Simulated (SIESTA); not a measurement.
RuN under changes of volume

One of the cells (11.886 Å³/atom); the others are scaled copies at fixed shape and fractional positions:

```
Ru N
1.0
     0.00000    2.28214    2.28214
     2.28214    0.00000    2.28214
     2.28214    2.28214    0.00000
Ru N
1 1
Direct
  0.00000 0.00000 0.00000
  0.25000 0.25000 0.25000
```

The cell comes from a database or a generator and needn't be the stable form of this composition.

- Program: SIESTA 5.4.2
- Functional: PBEsol
- Potentials or basis: PseudoDojo 0.4 standard (PBEsol files)
- Basis: DZP (energy shift 0.003 Ry; two zetas on semicore shells)
- Grid cutoff: 800 Ry
- Energy shift: 0.003 Ry
- k mesh: 10 × 10 × 10
- Occupations: fermi-dirac, width 0.05 eV
- Spin: no spin polarisation

| volume (Å³/atom) | energy over the lowest point (meV/atom) | pressure (GPa) |
| --- | --- | --- |
| 11.173 | ? | ? |
| 11.410 | 1.48 | 4.0 |
| 11.648 | 0.00 | -1.9 |
| 11.886 | 6.99 | -7.4 |
| 12.123 | 21.69 | -12.3 |
| 12.361 | 43.11 | -16.5 |
| 12.599 | 70.40 | -20.1 |

Question: What does the run at 11.173 Å³/atom give?

Answer: Energy over the lowest point 12.50 meV/atom; pressure 11.0 GPa.

Worked out: A Birch-Murnaghan fit of order 3 (a polynomial in V^(-2/3)) to the other rows has its minimum at 11.57 Å³/atom with B0 = V·E''(V) = 294 GPa and B' = 5.1. It gives 12.76 meV/atom at 11.173 Å³/atom, against the run's 12.50, and -dE/dV = 11.2 GPa, against 11.0.

Energies are extrapolated to zero smearing.

Caveats: the basis of atomic orbitals isn't converged, which shifts pressures, moduli and gaps.

Run times: 7 timed runs behind this (PBEsol single point; inputs of 2 atoms) took 38 to 41 s of wall time each (median 39 s), on one thread of Intel Xeon 6975P-C (Granite Rapids). Launch command of the longest: `siesta RuN.fdf > RuN.out 2>&1`. The hosts were shared, so the times are rough.
